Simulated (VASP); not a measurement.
Write the native input for VASP 6.6.1 that does the following.

```yaml
Task: single point
Functional: PBE
Potentials_or_basis: VASP PAW PBE potentials, release 64 (Ta_pv, P)
Cutoff: 520 eV
k_mesh: 11 × 11 × 11
Occupations: fermi-dirac, width 0.05 eV
Spin: no spin polarisation
Further_INCAR_settings: ALGO = Normal; EDIFF = 1e-07; NBANDS = 24
```

The structure of TaP lies in POSCAR:

```
TaP
1.0
   -1.6650000000      1.6650000000      5.6950000000
    1.6650000000     -1.6650000000      5.6950000000
    1.6650000000      1.6650000000     -5.6950000000
Ta P
2 2
Direct
    0.7500000000      0.2500000000      0.5000000000
    0.0000000000      0.0000000000      0.0000000000
    0.2500000000      0.7500000000      0.5000000000
    0.5000000000      0.5000000000      0.0000000000
```

Measurements of this composition are mostly on another form, of space group No. 109.

These files were run (other wordings do the same):

INCAR

```
SYSTEM = TaP
  PREC = Accurate
  ENCUT = 520
  EDIFF = 1E-7
  ISMEAR = -1
  SIGMA = 0.05
  LREAL = .False.
  LASPH = .True.
  NELM = 60
  ALGO = Normal
  ISIF = 2
  LWAVE = .False.
  LCHARG = .False.
  GGA = PE
  NBANDS = 24
```

KPOINTS

```
Automatic mesh
0
Gamma
  11 11 11
  0 0 0
```

Potentials or basis: VASP PAW PBE potentials, release 64 (Ta_pv, P).

Command:

```sh
$ cat potpaw_PBE.64/Ta_pv/POTCAR potpaw_PBE.64/P/POTCAR > POTCAR
$ mpirun -np 1 vasp_std > vasp.out
```

Results of the run:

```yaml
Pressure: 18.7 GPa
Band_gap_on_the_k_mesh: none (metal or under the smearing width)
```

Caveat: so large a pressure means that the cell lies far from this level's equilibrium, or that cutoff or potentials fall short.

It took 12 min on 1 thread of AMD EPYC 7R13 Processor (Zen 3), on a shared host, peak memory 0.38 GiB.
